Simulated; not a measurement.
# MoSe2 (P6_3/mmc): a series of runs, part 2 of 2

The steps go on from the part before.

## 4. Band structure, r2SCAN

input.yaml reads:

```yaml
crystal:
  lattice:
    - [3.288, 0.0, 0.0]
    - [-1.644, 2.8474915276, 0.0]
    - [0.0, 0.0, 12.9]
  atoms:
    - { symbol: Mo, position: [0.6666666667, 0.3333333333, 0.75] }
    - { symbol: Mo, position: [0.3333333333, 0.6666666667, 0.25] }
    - { symbol: Se, position: [0.6666666667, 0.3333333333, 0.375] }
    - { symbol: Se, position: [0.3333333333, 0.6666666667, 0.875] }
    - { symbol: Se, position: [0.6666666667, 0.3333333333, 0.125] }
    - { symbol: Se, position: [0.3333333333, 0.6666666667, 0.625] }
hamiltonian:
  xc: r2scan
  pseudopotentials: { kind: paw }
kpoints:
  mp_grid: { grid: [9, 9, 2] }
  band_path:
    path:
      - [[0.0, 0.0, 0.0], [0.5, 0.0, 0.0], [0.3333333333, 0.3333333333, 0.0], [0.0, 0.0, 0.0], [0.0, 0.0, 0.5], [0.5, 0.0, 0.5], [0.3333333333, 0.3333333333, 0.5], [0.0, 0.0, 0.5]]
      - [[0.5, 0.0, 0.5], [0.5, 0.0, 0.0]]
      - [[0.3333333333, 0.3333333333, 0.0], [0.3333333333, 0.3333333333, 0.5]]
    npoints: 14
scf:
  occupations: { method: fermi_dirac, width: 0.05 }
  n_extra_bands: 15
output:
  forces: true
  stress: true
  eigenvalues: true
  fatbands: false
```

Potentials or basis: built-in PAW.

The run is started by

```sh
$ dft run input.yaml --threads 2 --pin off --max-ram 5632MiB --backend cpu --events-out ev --progress --plain --runs-dir out
```

The program printed:

```text
Warning: RAYON_NUM_THREADS=2 ignored (pool sized by the plan → 2); use --threads N
scf.n_extra_bands = 15 over 46 filled bands (N_el = 92.0): the run solves 61 bands
Engine: dft, x86_64-unknown-linux-gnu
Pseudopotentials: kind: paw
Pseudopotential: Mo, paw, valence charge 14, recommended cutoff 500 eV (meta_gga), Mo.paw
Pseudopotential: Se, paw, valence charge 16, recommended cutoff 500 eV (meta_gga), Se.paw
Functional definition: r2SCAN
  parameter k0 = 0.174
  parameter k1 = 0.065
  parameter a1 = 4.9479
  exchange = r2scan_x(k0 = k0, k1 = k1, a1 = a1)
  correlation = r2scan_c
Crystal: 6 atoms, lattice volume = 120.777 Å³
Basis set: ecut = 500 eV, 3017 PW (Γ), exchange–correlation on 96×96×384 points (64 copies of the dense FFT grid, shifted against one another)
Bands: 61, of which v1, the nominal top of the filled ones, is band 46 counted from 1 (45 counted from 0)
Symmetry: 24 space group operations
Space group: P63/mmc (ITA 194), of the structure as read, at distance tolerance 4.9e-5 Å
k-points: 24 of 162
Non-local potential: Mo, projectors of the file, l = 0: 3, l = 1: 2, l = 2: 2, l = 3: 1
Non-local potential: Se, projectors of the file, l = 0: 2, l = 1: 2, l = 2: 3, l = 3: 1
PAW form: soft (Blöchl's): semilocal exchange-correlation on the pseudo side does not see the compensation charge
PAW frozen core: Mo, regenerated for the run's functional (the file was generated under x = pbe(κ = 0.804, μ = 0.2195149727645171), c = pbe(β = 0.06672455060314922))
PAW frozen core: Se, regenerated for the run's functional (the file was generated under x = pbe(κ = 0.804, μ = 0.2195149727645171), c = pbe(β = 0.06672455060314922))
PAW one-centre angular grid: Mo, 590 points (default); XC on 160 Gauss nodes
PAW one-centre angular grid: Se, 590 points (default); XC on 160 Gauss nodes
Initial density: superposition of atomic densities (neutral atoms: chi_scale 0, normalization atom), corrected by the library's trained network
Initial wavefunctions: pseudopotential atomic-orbital guess
Functional: x = r2scan, c = r2scan; τ floored in thin density (d = 2e-4 eV/Å³)
SCF iter   1: F=—  HF=-31852.012423 eV  |F-HF|=—  |Δ(HF+E_count)|=         —  Δρ=1.22e-2  dr2=3.70e-1  dr2_τ=6.62e-2  ethr=1.77e-3  ⟨swp⟩=6.2  Hψ=5498  notcnv=0  defer=27
preconditioner: auto → Resta (q_TF=auto, 2.607 Å⁻¹)  ε∞=4.3  [insulator: Δε(μ)=1.049 eV  Ē_g=11.190 eV  σ=0.050 eV  W_gap=1.00  n_scr=40 (ndim 8)  ℏωp=20.3 eV  f_vac=0.061  D(μ)=0.00/eV (n_scr^D=0)  ε∞_Penn≈4.3]
SCF iter   2: F=—  HF=-31852.055171 eV  |F-HF|=—  |Δ(HF+E_count)|=   4.27e-2  Δρ=6.06e-3  dr2=6.66e-2  dr2_τ=2.20e-2  ethr=4.02e-4  ⟨swp⟩=2.5  Hψ=2316  notcnv=0  defer=163
SCF iter   3: F=—  HF=-31852.051387 eV  |F-HF|=—  |Δ(HF+E_count)|=   3.78e-3  Δρ=3.12e-3  dr2=4.37e-3  dr2_τ=3.12e-4  ethr=7.24e-5  ⟨swp⟩=2.2  Hψ=1777  notcnv=0  defer=163
SCF iter   4: F=—  HF=-31852.056287 eV  |F-HF|=—  |Δ(HF+E_count)|=   4.90e-3  Δρ=3.70e-4  dr2=2.84e-4  dr2_τ=2.64e-5  ethr=4.75e-6  ⟨swp⟩=2.9  Hψ=2469  notcnv=0  defer=163
SCF iter   5: F=—  HF=-31852.056208 eV  |F-HF|=—  |Δ(HF+E_count)|=   7.96e-5  Δρ=8.39e-5  dr2=9.06e-6  dr2_τ=5.84e-7  ethr=3.09e-7  ⟨swp⟩=2.0  Hψ=2357  notcnv=0  defer=163
SCF iter   6: F=—  HF=-31852.056194 eV  |F-HF|=—  |Δ(HF+E_count)|=   1.36e-5  Δρ=3.74e-5  dr2=1.52e-6  dr2_τ=9.26e-8  ethr=9.84e-9  ⟨swp⟩=2.0  Hψ=2357  notcnv=0  defer=163
SCF iter   7: F=-31852.056195 eV  HF=-31852.056195 eV  |F-HF|=5.81e-8  |Δ(HF+E_count)|=   1.21e-6  Δρ=8.08e-6  dr2=9.47e-8  dr2_τ=4.85e-9  ethr=1.09e-10  ⟨swp⟩=9.4  Hψ=7375  notcnv=0
SCF 1 converged in 7 iterations: F = -31852.056195 eV  dr2 = 9.47e-8
NSCF: frozen V_eff on 129 k-points
SCF converged after 7 iterations
Free energy (F): -31852.056195 eV
Harris-Foulkes:  -31852.056195 eV  (|F-HF|=5.81e-8)
Internal energy: -31852.056192 eV  (E = F + TS)
E sigma→0 (E₀):  -31852.056194 eV
Entropy (-TS):   -0.000003 eV (-0.000 meV/atom)
Fermi energy:    12.864871 eV
--- Per-component energies (eV) ---
  E_band       = -1709.505706
  E_kinetic    = 1364.450443
  E_local      = -12141.978985  (includes V_loc(G=0)·N_el)
  E_nonlocal   = -2094.986146
  E_hartree    = 5755.721797
  E_xc         = -754.481724
  E_vxc        = -941.187323  (∫ρ·V_xc dr)
  E_paw        = -14134.912873  (= ΣΔE_a)
  E_vpaw       = 538.114596  (= ΣTr[D̂ρ^β])
  E_aug_tail   = -0.000803  (compensation charges beyond the density's cutoff)
  E_vtau       = 54.645081  (kinetic-family band-sum trace: ∫τ·v_τ [+ j·A + Jᵃ·Aᵃ] dr)
  E_ewald      = -9838.366413
  E_core_change = -7.501488  (= ΣΔE_core)
  E_smearing   = -0.000003  (= −TS)
  E_closure    = 0.000000  (closes the sum)
  Σ components = -31852.056195   (vs F -31852.056195, Δ=0.00e0)
--- Forces (eV/Å), atoms counted from 1 ---
  atom   1  Mo     0.00000000     0.00000000    -0.00000000
  atom   2  Mo    -0.00000000    -0.00000000     0.00000000
  atom   3  Se     0.00000000    -0.00000000     0.88552610
  atom   4  Se     0.00000000     0.00000000     0.88552610
  atom   5  Se     0.00000000    -0.00000000    -0.88552610
  atom   6  Se    -0.00000000     0.00000000    -0.88552610
  max |Σ_I F_I| component: 2.31e-18 eV/Å
--- Stress (GPa, compression-positive) ---
        5.418025      -0.000000      -0.000000
        0.000000       5.418025       0.000000
       -0.000000       0.000000       9.346285
  P = ⅓ Tr σ = 6.7274 GPa (67.274 kbar)
--- Band table (eV; the first three rows and the last of 24) ---
  k-point 0: bands = ["-50.8503", "-50.8503", "-36.3459", "-36.3459", "-36.3459", "-36.3459", "-36.3452", "-36.3452", "-36.3452", "-36.3452", "-36.3051", "-36.3051", "-36.3048", "-36.3048", "-36.3034", "-36.3034", "-36.3032", "-36.3032", "-36.2879", "-36.2876", "-36.2842", "-36.2839", "-24.2851", "-24.2851", "-24.1055", "-24.1055", "-24.1055", "-24.1055", "-3.2886", "-3.0508", "-2.1088", "-1.7261", "5.5091", "6.5597", "8.9981", "9.3419", "9.3419", "9.3559", "9.3559", "10.4409", "10.4409", "10.4820", "10.4820", "11.3458", "11.4465", "12.4411", "14.9631", "14.9631", "15.0147", "15.0147", "15.2425", "15.2425", "15.4208", "15.4208", "18.2213", "18.5531", "21.0722", "21.0736", "21.5800", "22.8876", "23.1832"]
  k-point 1: bands = ["-50.8503", "-50.8503", "-36.3459", "-36.3459", "-36.3459", "-36.3459", "-36.3452", "-36.3452", "-36.3452", "-36.3452", "-36.3049", "-36.3049", "-36.3049", "-36.3049", "-36.3033", "-36.3033", "-36.3033", "-36.3033", "-36.2877", "-36.2877", "-36.2840", "-36.2840", "-24.2851", "-24.2851", "-24.1055", "-24.1055", "-24.1055", "-24.1055", "-3.1859", "-3.1859", "-1.9031", "-1.9031", "5.9481", "5.9481", "9.3488", "9.3488", "9.3488", "9.3488", "9.9724", "9.9724", "10.4615", "10.4615", "10.4615", "10.4615", "12.2234", "12.2234", "14.9805", "14.9805", "14.9805", "14.9805", "15.3397", "15.3397", "15.3397", "15.3397", "18.4151", "18.4151", "21.2915", "21.2915", "21.7876", "21.7876", "23.3925"]
  k-point 2: bands = ["-50.8471", "-50.8471", "-36.3458", "-36.3457", "-36.3453", "-36.3453", "-36.3453", "-36.3453", "-36.3447", "-36.3446", "-36.3052", "-36.3051", "-36.3049", "-36.3048", "-36.3037", "-36.3035", "-36.3035", "-36.3032", "-36.2876", "-36.2873", "-36.2838", "-36.2836", "-24.2768", "-24.2768", "-24.1412", "-24.1412", "-24.1134", "-24.1134", "-3.1066", "-2.8719", "-2.0112", "-1.6466", "5.7193", "6.7622", "8.6900", "8.9174", "8.9489", "9.5170", "9.5406", "9.8013", "10.1543", "10.2042", "10.5668", "11.3487", "11.6359", "12.1223", "14.6437", "14.6865", "14.7413", "14.9273", "14.9514", "15.1673", "15.2116", "15.3277", "19.0983", "19.3934", "21.1716", "21.8813", "22.5285", "22.6173", "22.9051"]
  k-point 23: bands = ["-50.8196", "-50.8196", "-36.3437", "-36.3437", "-36.3424", "-36.3424", "-36.3421", "-36.3421", "-36.3418", "-36.3418", "-36.3071", "-36.3071", "-36.3056", "-36.3056", "-36.3046", "-36.3046", "-36.3039", "-36.3039", "-36.2851", "-36.2851", "-36.2811", "-36.2811", "-24.3350", "-24.3350", "-24.2899", "-24.2899", "-24.2051", "-24.2051", "-0.9869", "-0.9869", "-0.8388", "-0.8388", "6.3874", "6.3874", "6.9861", "6.9861", "7.6004", "7.6004", "7.9854", "7.9854", "8.9358", "8.9358", "9.6628", "9.6628", "11.8317", "11.8317", "13.4010", "13.4010", "14.8069", "14.8069", "15.3202", "15.3202", "16.6916", "16.6916", "18.9478", "18.9478", "19.9609", "19.9609", "21.5710", "21.5710", "23.5570"]
```

Wall time 49 s (2 threads of Intel Xeon at 2.50GHz (Skylake/Cascade Lake), shared host); peak memory 0.95 GiB.

What came out:

- Free energy: -31852.0562 eV
- Pressure: 6.7 GPa
- Largest force: 0.886 eV/Å
- Band gap on the k mesh: 0.96 eV, indirect (least direct gap 1.48 eV)
- Band gap along the path: 0.96 eV, indirect (least direct gap 1.48 eV)

Forces on the atoms (eV/Å):
```
Mo   0.000  0.000  0.000
Mo   0.000  0.000  0.000
Se   0.000  0.000  0.886
Se   0.000  0.000  0.886
Se   0.000  0.000 -0.886
Se   0.000  0.000 -0.886
```

Levels at the corners of the path, in eV from the valence-band top:
```tsv
point	band 43	band 44	band 45	band 46	band 47	band 48	band 49	band 50
Γ	-1.96	-1.10	-0.99	0.00	2.52	2.52	2.57	2.57
M	-1.55	-1.37	-1.35	-1.26	1.46	1.51	1.85	2.10
K	-2.63	-2.63	-0.68	-0.52	0.96	0.96	1.91	2.84
Γ	-1.96	-1.10	-0.99	0.00	2.52	2.52	2.57	2.57
A	-1.98	-1.98	-0.22	-0.22	2.54	2.54	2.54	2.54
L	-1.45	-1.45	-1.30	-1.30	1.49	1.49	1.99	1.99
H	-2.78	-2.78	-0.61	-0.61	0.96	0.96	2.37	2.37
A	-1.98	-1.98	-0.22	-0.22	2.54	2.54	2.54	2.54
L	-1.45	-1.45	-1.30	-1.30	1.49	1.49	1.99	1.99
M	-1.55	-1.37	-1.35	-1.26	1.46	1.51	1.85	2.10
K	-2.63	-2.63	-0.68	-0.52	0.96	0.96	1.91	2.84
H	-2.78	-2.78	-0.61	-0.61	0.96	0.96	2.37	2.37
```

Caveat: the cell's inner coordinates are idealised or old, which leaves forces on the atoms; the PAW data sets come from PBE, with cores solved anew for the run's functional, which leaves a small shift of forces and pressure.

## 5. Summary

| level | cutoff (eV) | gap on the mesh (eV) | pressure (GPa) | largest force (eV/Å) |
| --- | --- | --- | --- | --- |
| revPBE | 420 | 0.90 | 9.8 | 1.16 |
| BLYP | 420 | 0.88 | 14.9 | 1.49 |
| r2SCAN | 500 | 0.96 | 6.7 | 0.89 |

Alike in all rows: task band structure; potentials or basis built-in PAW; no spin polarisation; cell as given; k mesh 9 × 9 × 2; smearing fermi-dirac 0.05 eV.

On the cell as given the gap runs from 0.88 eV (BLYP) to 0.96 eV (r2SCAN). The pressure there spans 6.7 GPa (r2SCAN) to 14.9 GPa (BLYP); a positive pressure means that this level wants a larger cell, a negative one a smaller.

Caveats: the cell's inner coordinates are idealised or old, which leaves forces on the atoms; the PAW data sets come from PBE, with cores solved anew for the run's functional, which leaves a small shift of forces and pressure; this functional lacks dispersion, which binds the layers, so the pressure and a relaxed spacing across them are unreliable (some runs).

Total energies depend on the potentials used, so only differences within one code and one set of settings carry meaning.
